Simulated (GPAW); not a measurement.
SnSe2:

```
CELL_PARAMETERS angstrom
3.81100 0.00000 0.00000
-1.90550 3.30042 0.00000
0.00000 0.00000 6.13600
ATOMIC_POSITIONS crystal
Sn 0.00000 0.00000 0.00000
Se 0.66667 0.33333 0.75100
Se 0.33333 0.66667 0.24900
```

- Program: GPAW 26.7.0
- Task: relaxation of cell and atoms
- Functional: PBEint
- Potentials or basis: PAW data sets generated in the run's folder for this functional
- Cutoff: 600 eV
- Basis: pw
- k mesh: 6 × 6 × 3
- Occupations: fermi-dirac, width 0.05 eV
- Spin: no spin polarisation

At the start: pressure 3.2 GPa; volume 25.73 Å³/atom.

**Question.** How do energy, volume and symmetry change on relaxing?

**Answer.** Over 15 steps the energy falls by 17.8 meV/atom and the volume is 28.59 Å³/atom (+11.1 %); space group P-3m1 (No. 164, to 0.05 Å).

Step by step:
| step | energy change (eV) | largest force (eV/Å) | pressure (GPa) | volume (Å³) |
| --- | --- | --- | --- | --- |
| 1 | 0.0000 | 0.5618 | 3.17 | 77.18 |
| 2 | -0.0183 | 0.3982 | 2.31 | 77.74 |
| 3 | -0.0399 | 0.0183 | 0.17 | 79.29 |
| 4 | -0.0402 | 0.0392 | 0.07 | 79.39 |
| 5 | -0.0407 | 0.0729 | -0.08 | 79.59 |
| 6 | -0.0419 | 0.1136 | -0.24 | 79.95 |
| 7 | -0.0440 | 0.1492 | -0.31 | 80.53 |
| 8 | -0.0464 | 0.1439 | -0.14 | 81.19 |
| 9 | -0.0481 | 0.0904 | 0.20 | 81.64 |
| 10 | -0.0488 | 0.0435 | 0.40 | 81.82 |
| 11 | -0.0496 | 0.0003 | 0.51 | 82.09 |
| 12 | -0.0508 | 0.0434 | 0.52 | 82.71 |
| 13 | -0.0520 | 0.0570 | 0.36 | 83.75 |
| 14 | -0.0530 | 0.0348 | 0.13 | 84.91 |
| 15 | -0.0533 | 0.0075 | 0.00 | 85.76 |

Final structure:
```
Sn Se
1.0
     3.82412    0.00000    0.00000
    -1.91206    3.31178    0.00000
     0.00000    0.00000    6.77179
Sn Se
1 2
Direct
  0.00000 0.00000 0.00000
  0.66667 0.33333 0.76623
  0.33333 0.66667 0.23377
```

Caveat: the real-space grid changes only in steps as the cell moves; the volume moved by +11 % from the deposited cell, more than functionals usually miss.

The PBEint cell relaxation behind this (3 atoms in its input) took 3 min of wall time on one thread of AMD EPYC 9R14 (Zen 4). The host was shared, so the time is rough.
